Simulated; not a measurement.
HfPbO3:

```xyz
5
Lattice="4.1555 0.0000 0.0000 0.0000 4.1555 0.0000 0.0000 0.0000 4.1555" Properties=species:S:1:pos:R:3 pbc="T T T"
Pb    0.0000    0.0000    0.0000
Hf    2.0777    2.0777    2.0777
O     2.0777    2.0777    0.0000
O     2.0777    0.0000    2.0777
O     0.0000    2.0777    2.0777
```

The cell comes from a database or a generator and needn't be the stable form of this composition.

| Item | Value |
| --- | --- |
| Program | unnamed code |
| Task | single point |
| Functional | PBEsol |
| Potentials or basis | built-in PAW |
| Cutoff | 420 eV (not typed: the program's choice for these potentials) |
| k mesh | 7 × 7 × 7 |
| Occupations | fermi-dirac, width 0.05 eV |
| Spin | no spin polarisation |

On this cell: pressure -4.4 GPa; largest force zero by symmetry; band gap on the k mesh 2.62 eV, indirect (least direct gap 2.74 eV).

The same run follows on a disturbed copy (atoms moved at random, drawn with an rms of 0.05 Å):

```
Pb Hf O
1.0
     4.15548    0.00000    0.00000
     0.00000    4.15548    0.00000
     0.00000    0.00000    4.15548
Pb Hf O
1 1 3
Direct
  0.98970 0.99872 0.99316
  0.50978 0.50098 0.49812
  0.50494 0.50292 0.99597
  0.50696 0.99911 0.49394
  0.99465 0.50871 0.50084
```

Task: What changes?

Result: The energy moves by +4.7 meV/atom; pressure -4.0 GPa; largest force 0.787 eV/Å; band gap on the k mesh 2.62 eV, indirect (least direct gap 2.74 eV).

Forces in eV/Å, atoms in the order of the input:
```
Pb  -0.054 -0.089 -0.011
Hf  -0.668 -0.083 -0.113
O   -0.027 -0.028  0.098
O   -0.035  0.247  0.026
O    0.785 -0.047  0.001
```

Stress tensor (GPa, compression positive):
```
-3.59 -0.02  0.01
-0.02 -4.22 -0.01
 0.01 -0.01 -4.24
```

Caveats: odd divisions of the mesh miss points on the zone boundary, where band edges often lie, so the gap on the mesh can be too wide; spin-orbit coupling is left out, which as a rule narrows the gap of such compounds by several tenths of an eV; the PAW data sets come from PBE, with cores solved anew for the run's functional, which leaves a small shift of forces and pressure.

A k mesh can miss the band edges.

Time and hardware: of two timed runs behind this (PBEsol single point; inputs of 5 atoms), the shorter needed 2.9 s of wall time and the longer 28 s, on one thread of Intel Xeon at 2.3 GHz. Launch command: `dft run input.yaml --threads 1 --pin off --max-ram 3584MiB --backend cpu --events-out ev --progress --plain --runs-dir out`. The hosts were shared with other jobs. The program was a development build.
